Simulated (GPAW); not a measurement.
# TaS2 (P6_3/mmc) in GPAW: settings compared, part 2 of 2

GPAW 26.7.0.

### Step 3. Band structure, GLLB-SC

Input file run.py:

```python
from ase.dft.bandgap import bandgap
from ase.io import write
from ase.spacegroup import crystal
from gpaw import GPAW, PW

# Ta 2b
# S 4f
atoms = crystal(['Ta', 'S'],
                basis=[[0.0, 0.0, 0.75],
                       [0.3333333333, 0.6666666667, 0.37346722]],
                spacegroup=194, setting=1,  # P6_3/mmc
                cellpar=[3.33852022, 3.33852022, 12.55107349, 90.0, 90.0, 120.0],
                primitive_cell=True)

calc = GPAW(mode=PW(600),
            xc='GLLBSC',
            kpts={'size': (6, 6, 2), 'gamma': True},
            occupations={'name': 'fermi-dirac', 'width': 0.05},
            nbands=45,
            convergence={'density': 1e-05, 'energy': 1e-05},
            maxiter=150,
            txt='gpaw.txt')
atoms.calc = calc
energy = atoms.get_potential_energy()
calc.write('gs.gpw')
write('result.traj', atoms)
print('Fermi level:', round(calc.get_fermi_level(), 4), 'eV')
print(f'Gap: {bandgap(calc)[0]:.4f} eV, direct: {bandgap(calc, direct=True)[0]:.4f} eV')

path = atoms.cell.bandpath('GMKGALHA,LM,KH', npoints=100, eps=1e-4)
bs_calc = calc.fixed_density(kpts=path, symmetry='off', nbands=70,
                             convergence={'bands': 'CBM+6.0', 'eigenstates': 1e-6}, txt='bands.txt')
bs = bs_calc.band_structure()
bs.write('bs.json')
print(f'Gap on the path: {bandgap(bs_calc)[0]:.4f} eV')

homo, lumo = bs_calc.get_homo_lumo()
response = calc.hamiltonian.xc.response
dxc_pot = response.calculate_discontinuity_potential(homo, lumo)
ks_gap, dxc = bs_calc.hamiltonian.xc.response.calculate_discontinuity(dxc_pot)
print(f'Kohn-Sham gap {ks_gap:.4f} eV, discontinuity {dxc:.4f} eV, gap {ks_gap + dxc:.4f} eV')
```

Potentials or basis: the program's PAW data sets (release 1.2.1) made for this functional, pw.

The run is started by

```sh
OMP_NUM_THREADS=1 python run.py
```

The run converged. Its results:

```yaml
Band_gap_along_the_path: none (metal or under the smearing width)
```

Levels at the corners of the path, in eV from the Fermi level:
```
point  band 20  band 21  band 22  band 23  band 24  band 25  band 26  band 27  band 28  band 29
    Γ    -1.47    -1.47    -1.44    -1.44    -0.66     0.76     1.61     3.20     3.20     3.32
    M    -2.99    -2.13    -1.55    -1.41    -1.23    -0.45    -0.22     3.64     3.68     4.01
    K    -3.58    -3.06    -2.71    -1.92    -1.92     0.67     0.67     2.34     2.38     4.38
    Γ    -1.47    -1.47    -1.44    -1.44    -0.66     0.76     1.61     3.20     3.20     3.32
    A    -1.63    -1.46    -1.46    -1.46    -1.46     1.32     1.32     3.23     3.23     3.23
    L    -3.03    -1.72    -1.72    -1.48    -1.48    -0.29    -0.29     3.66     3.66     4.01
    H    -3.66    -2.88    -2.88    -1.90    -1.90     0.68     0.68     2.36     2.36     4.14
    A    -1.63    -1.46    -1.46    -1.46    -1.46     1.32     1.32     3.23     3.23     3.23
    L    -3.03    -1.72    -1.72    -1.48    -1.48    -0.29    -0.29     3.66     3.66     4.01
    M    -2.99    -2.13    -1.55    -1.41    -1.23    -0.45    -0.22     3.64     3.68     4.01
    K    -3.58    -3.06    -2.71    -1.92    -1.92     0.67     0.67     2.34     2.38     4.38
    H    -3.66    -2.88    -2.88    -1.90    -1.90     0.68     0.68     2.36     2.36     4.14
```

Caveat: the k mesh is coarse (spacing up to 0.36 Å⁻¹), so the values aren't converged; a model potential gives levels but no total energy; spin-orbit coupling is left out, which moves the levels of the heavy elements.

### Step 4. Band structure, PBE, spin-orbit coupling, no magnetisation

Input file run.py:

```python
import numpy as np
from ase import Atoms
from ase.dft.bandgap import bandgap
from ase.io import write
from ase.units import GPa
from gpaw import GPAW, PW
from gpaw.spinorbit import soc_eigenstates

atoms = Atoms(['Ta', 'Ta', 'S', 'S', 'S', 'S'],
              cell=[[3.3385202152, 0.0, 0.0],
                    [-1.6692601076, 2.8912433174, 0.0],
                    [0.0, 0.0, 12.55107349]],
              scaled_positions=[[0.0, 0.0, 0.75],
                                [0.0, 0.0, 0.25],
                                [0.3333333333, 0.6666666667, 0.37346722],
                                [0.6666666667, 0.3333333333, 0.87346722],
                                [0.6666666667, 0.3333333333, 0.62653278],
                                [0.3333333333, 0.6666666667, 0.12653278]],
              pbc=True)

calc = GPAW(mode=PW(600),
            xc='PBE',
            kpts={'size': (6, 6, 2), 'gamma': True},
            occupations={'name': 'fermi-dirac', 'width': 0.05},
            nbands=45,
            convergence={'density': 1e-05, 'energy': 1e-05},
            maxiter=150,
            txt='gpaw.txt')
atoms.calc = calc
energy = atoms.get_potential_energy()
forces = atoms.get_forces()
stress = atoms.get_stress()
calc.write('gs.gpw')
write('result.traj', atoms)
print(f'Energy: {energy:.6f} eV')
print('Forces (eV/A):')
print(forces.round(4))
print('Stress (GPa):', (stress / GPa).round(3))
print('Fermi level:', round(calc.get_fermi_level(), 4), 'eV')
print(f'Gap: {bandgap(calc)[0]:.4f} eV, direct: {bandgap(calc, direct=True)[0]:.4f} eV')

path = atoms.cell.bandpath('GMKGALHA,LM,KH', npoints=60, eps=1e-4)
bs_calc = calc.fixed_density(kpts=path, symmetry='off', nbands=70,
                             convergence={'bands': 'CBM+6.0', 'eigenstates': 1e-6}, txt='bands.txt')
bs = bs_calc.band_structure()
bs.write('bs.json')
print(f'Gap on the path: {bandgap(bs_calc)[0]:.4f} eV')

soc = soc_eigenstates(bs_calc, theta=54.7, phi=45)
np.savetxt('soc_bands.dat', soc.eigenvalues(), fmt='%.4f')
mesh = soc_eigenstates('gs.gpw', theta=54.7, phi=45)
np.savetxt('soc_mesh.dat', mesh.eigenvalues(), fmt='%.4f')
print('Fermi level with spin-orbit coupling:', round(mesh.fermi_level, 4), 'eV')
```

Potentials or basis: GPAW PAW data sets (gpaw-data 1.2.1), pw.

The run is started by

```sh
OMP_NUM_THREADS=1 python run.py
```

The run converged. Its results:

| Property | Result |
| --- | --- |
| Free energy | -42.4584 eV |
| Pressure | 1.7 GPa |
| Largest force | 0.299 eV/Å |
| Band gap along the path | none (metal or under the smearing width) |

Forces in eV/Å, atoms in the order of the input:
```
Ta   0.000  0.000  0.000
Ta   0.000  0.000  0.000
S    0.000  0.000  0.299
S    0.000  0.000  0.299
S    0.000  0.000 -0.299
S    0.000  0.000 -0.299
```

Stress tensor (GPa, compression positive):
```
0.89 0.00 0.00
0.00 0.89 0.00
0.00 0.00 3.43
```

Levels at the corners of the path, in eV from the Fermi level:
| point | band 44 | band 45 | band 46 | band 47 | band 48 | band 49 | band 50 | band 51 | band 52 | band 53 |
| --- | --- | --- | --- | --- | --- | --- | --- | --- | --- | --- |
| Γ | -1.30 | -1.28 | -1.28 | -0.44 | -0.44 | 0.73 | 0.73 | 1.60 | 1.60 | 3.08 |
| M | -1.38 | -1.30 | -1.30 | -0.99 | -0.99 | -0.34 | -0.34 | -0.09 | -0.09 | 3.43 |
| K | -2.46 | -1.80 | -1.80 | -1.75 | -1.75 | 0.48 | 0.48 | 0.85 | 0.85 | 2.25 |
| Γ | -1.30 | -1.28 | -1.28 | -0.44 | -0.44 | 0.73 | 0.73 | 1.60 | 1.60 | 3.08 |
| A | -1.41 | -1.29 | -1.29 | -1.29 | -1.29 | 1.32 | 1.32 | 1.32 | 1.32 | 3.14 |
| L | -1.60 | -1.28 | -1.28 | -1.28 | -1.28 | -0.17 | -0.17 | -0.17 | -0.17 | 3.44 |
| H | -2.62 | -1.78 | -1.78 | -1.72 | -1.72 | 0.50 | 0.50 | 0.86 | 0.86 | 2.26 |
| A | -1.41 | -1.29 | -1.29 | -1.29 | -1.29 | 1.32 | 1.32 | 1.32 | 1.32 | 3.14 |
| L | -1.60 | -1.28 | -1.28 | -1.28 | -1.28 | -0.17 | -0.17 | -0.17 | -0.17 | 3.44 |
| M | -1.38 | -1.30 | -1.30 | -0.99 | -0.99 | -0.34 | -0.34 | -0.09 | -0.09 | 3.43 |
| K | -2.46 | -1.80 | -1.80 | -1.75 | -1.75 | 0.48 | 0.48 | 0.85 | 0.85 | 2.25 |
| H | -2.62 | -1.78 | -1.78 | -1.72 | -1.72 | 0.50 | 0.50 | 0.86 | 0.86 | 2.26 |

Caveat: the k mesh is coarse (spacing up to 0.36 Å⁻¹), so the values aren't converged; spin-orbit coupling was added after a scalar SCF, so levels and gaps hold it while energy, forces, pressure and moments don't; this program's spin-orbit splittings come out too wide for heavy elements; this functional lacks dispersion, which binds the layers, so the pressure and a relaxed spacing across them are unreliable.

### Step 5. The reference run

An earlier run on the cell as given: functional PBE; potentials or basis GPAW PAW data sets (gpaw-data 1.2.1); cutoff 600 eV; basis pw; k mesh 9 × 9 × 3; occupations fermi-dirac, width 0.05 eV; no spin polarisation.

* Pressure: 1.7 GPa
* Largest force: 0.242 eV/Å
* Band gap on the k mesh: none (metal or under the smearing width)

### Step 6. Summary

| task | level | potentials or basis | spin | U | cell | k mesh | cutoff (eV) | kernel | eta | response ecut | scissors | omega2 | other keys | mesh quality | gap on the mesh (eV) | pressure (GPa) | largest force (eV/Å) |
| --- | --- | --- | --- | --- | --- | --- | --- | --- | --- | --- | --- | --- | --- | --- | --- | --- | --- |
| optical spectrum | LDA+U | the program's PAW data sets (release 1.2.1) made for this functional, other valence, pw | off | Ta d U = 5 eV | volume scaled by 1.08 | 7 × 7 × 2 | 450 | RPA | 0.1 eV | 40 eV | 0 eV | 5 eV | several, not listed | not flagged | none | - | - |
| band structure | GLLB-SC | the program's PAW data sets (release 1.2.1) made for this functional, pw | off | - | as given | 6 × 6 × 2 | 600 | - | - | - | - | - | - | coarse | - | - | - |
| band structure | PBE | GPAW PAW data sets (gpaw-data 1.2.1), pw | SOC, no magnetisation | - | as given | 6 × 6 × 2 | 600 | - | - | - | - | - | - | coarse | - | 1.7 | 0.30 |
| single point | PBE | GPAW PAW data sets (gpaw-data 1.2.1), pw | off | - | as given | 9 × 9 × 3 | 600 | - | - | - | - | - | - | not flagged | none | 1.7 | 0.24 |

Alike in all rows: smearing fermi-dirac 0.05 eV.

Caveats: some runs use coarse meshes; this functional lacks dispersion, which binds the layers, so the pressure and a relaxed spacing across them are unreliable (some runs); the intraband term hangs on this k mesh (some runs); the long-wavelength limit can be off by several per cent where d states take part (some runs); response on these states lacks terms of the Hamiltonian (some runs); independent-particle spectra lack excitons (some runs); U without spin polarisation on a metal has little footing (some runs); a model potential gives levels but no total energy (some runs).

Absolute energies hang on the potentials; compare differences alone.
